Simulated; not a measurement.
KMgSb: what symmetry allows forces and stress to be

```
CELL_PARAMETERS angstrom
4.70623 -0.00895 0.00000
-0.00895 4.70623 0.00000
0.00000 0.00000 7.89869
ATOMIC_POSITIONS crystal
K 0.50000 0.00000 0.65313
K 0.00000 0.50000 0.33994
Mg 0.00000 0.00000 0.99063
Mg 0.50000 0.50000 0.99063
Sb 0.50000 0.00000 0.22071
Sb 0.00000 0.50000 0.80496
```

Level of theory: DFT PBE, scalar-relativistic, plane waves, PAW.

Plane waves to 420 eV, a k mesh through Γ of 6×6×4 on the computed 6-atom cell and Gaussian smearing (0.02 eV); no spin polarisation.

This distorted cell has space group Cmm2, with 4 operations.

**Question.** Without a calculation: in which directions can each atom feel a force?

**Answer.** A force must be left unchanged by every operation that keeps its atom in place, so it lies in the space that those operations leave fixed. Atoms that the group maps onto each other feel forces of one size.
| atom | site symmetry | operations at the site | equivalent to atom | allowed force (Cartesian) |
| --- | --- | --- | --- | --- |
| K1 | mm2 | 4 | 1 | along (0.00, 0.00, 1.00) |
| K2 | mm2 | 4 | 2 | along (0.00, 0.00, 1.00) |
| Mg3 | ..2 | 2 | 3 | along (0.00, 0.00, 1.00) |
| Mg4 | ..2 | 2 | 3 | along (0.00, 0.00, 1.00) |
| Sb5 | mm2 | 4 | 5 | along (0.00, 0.00, 1.00) |
| Sb6 | mm2 | 4 | 6 | along (0.00, 0.00, 1.00) |

That leaves 5 independent force components of 18, tied by 1 condition that the forces sum to zero, so 4 remain. A relaxation in this cell that keeps the symmetry moves the atoms in these directions alone.

**Question.** And the stress tensor?

**Answer.** It must be invariant under the point group, which leaves 3 independent components: yz, xz vanish; xx = yy.

**Question.** Do the computed values obey this?

**Answer.** Yes. Forces (eV/Å):
```
K1   0.000  0.000 -0.197
K2   0.000  0.000  0.216
Mg3  0.000  0.000  0.896
Mg4  0.000  0.000  0.896
Sb5  0.000  0.000 -0.764
Sb6  0.000  0.000 -1.046
```

Stress (GPa, compression positive, xx yy zz yz xz xy): 3.75 3.75 3.51 0.00 0.00 0.10. The program imposes the same operations on density, forces and stress, so this confirms the analysis and is no independent test of the calculation.

The PBE single point behind this (6 atoms in its input) needed 27 s of wall time on one thread (processor not recorded). Launch command: `dft run input.yaml --threads 1 --pin off --max-ram 1331MiB --backend cpu --events-out ev --progress --plain --runs-dir out`. The program was a development build.
